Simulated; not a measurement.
# SrTl: compression at zero temperature

An exercise on one series of results from a longer session: the logs are not shown, and one member is left open.

Computed with an electronic-structure code (DFT PBEsol, scalar-relativistic, plane waves, PAW, unless a step's input says otherwise).

1 further run of the same task is left out (set aside as unsound or not needed).

## The structure to begin with

The structure is cubic, space group Pm-3m (No. 221). Conventional cell: a = 4.021 Å, b = 4.021 Å, c = 4.021 Å, α = 90.00°, β = 90.00°, γ = 90.00°. Sr (site symmetry m-3m) has 8 Tl at 3.48 Å in its first shell of neighbours. Tl (site symmetry m-3m) has 8 Sr at 3.48 Å in its first shell of neighbours.

As a file:

```cif
data_structure
_symmetry_space_group_name_H-M 'Pm-3m'
_symmetry_Int_Tables_number 221
_cell_length_a 4.0214
_cell_length_b 4.0214
_cell_length_c 4.0214
_cell_angle_alpha 90.000
_cell_angle_beta 90.000
_cell_angle_gamma 90.000
_cell_volume 65.03
loop_
_atom_site_label
_atom_site_type_symbol
_atom_site_symmetry_multiplicity
_atom_site_Wyckoff_symbol
_atom_site_fract_x
_atom_site_fract_y
_atom_site_fract_z
_atom_site_occupancy
Sr1 Sr 1 a 0.00000 0.00000 0.00000 1
Tl1 Tl 1 b 0.50000 0.50000 0.50000 1
```

This cell was relaxed beforehand with the same method: volume 32.52 Å³/atom, gap on the mesh none (metal).

The first run:

File input.yaml:

```yaml
crystal:
  lattice:
    - [4.0473051385, 0.0, 0.0]
    - [0.0, 4.0473051385, 0.0]
    - [0.0, 0.0, 4.0473051385]
  atoms:
    - { symbol: Sr, position: [0.0, 0.0, 0.0] }
    - { symbol: Tl, position: [0.5, 0.5, 0.5] }
basis:
  ecutwfc: 420
kpoints:
  mp_grid: { grid: [10, 10, 10] }
hamiltonian:
  xc: pbesol
scf:
  occupations: { method: gaussian, width: 0.1 }
output:
  forces: true
  stress: true
  eigenvalues: true
relax:
  adjacent_minimum: "off"
  f_tol: 0.008
  max_steps: 50
  cell: { stress_tol: 0.08, p_target: -2.0 }
```

The run is started by

```bash
$ dft run input.yaml --threads 1 --pin off --max-ram 2560MiB --backend cpu --events-out ev --progress --plain --runs-dir out
```

Steps of the session up to this table: Relaxing at -2 GPa; Relaxing at 2 GPa; Relaxing at 5 GPa; Relaxing at 10 GPa; Target pressure 20 GPa; Target pressure 40 GPa.

One of the session's tables, all rows but one given; the rest of the session is left out.

Lengths are those of the vectors of the cell that was run:

```
P (GPa)  V (Å³/atom)  a (Å)  b (Å)  c (Å)  ΔH (eV/atom)
     -2        35.14  4.127  4.127  4.127        -0.421
      0        32.52  4.021  4.021  4.021         0.000
      2        30.67  3.944  3.944  3.944         0.394
      5            ?      ?      ?      ?             ?
     10        26.43  3.753  3.753  3.753         1.808
     20        23.69  3.618  3.618  3.618         3.364
     40        20.60  3.454  3.454  3.454         6.110
```

**Question.** Estimate the row for P (GPa) = 5.

Worked estimate for «V (Å³/atom)». A straight line through the neighbours (2, 30.67) and (10, 26.43) gives 30.67 + (26.43 − 30.67) × (5 − 2) / (10 − 2) = 29.08; a parabola fitted to 4 rows on both sides gives 28.94.

The run gave: V (Å³/atom): 28.73; a (Å): 3.859; b (Å): 3.859; c (Å): 3.859; ΔH (eV/atom): 0.949. In «V (Å³/atom)» the line misses by +0.35 and the parabola by +0.21.

ΔH is E + PV over the energy at zero pressure; a, b and c are the vectors of the computed cell. 

Limits of these values: Other structures may take over in this range; these runs cannot find them.

Cost: 7 timed runs behind this (inputs of 2 atoms) took 12 to 21 s of wall time each (median 16 s), on one thread of Arm Neoverse V1. Of these: PBEsol cell relaxation, 16 s. The hosts were shared with other jobs. The program was a development build.
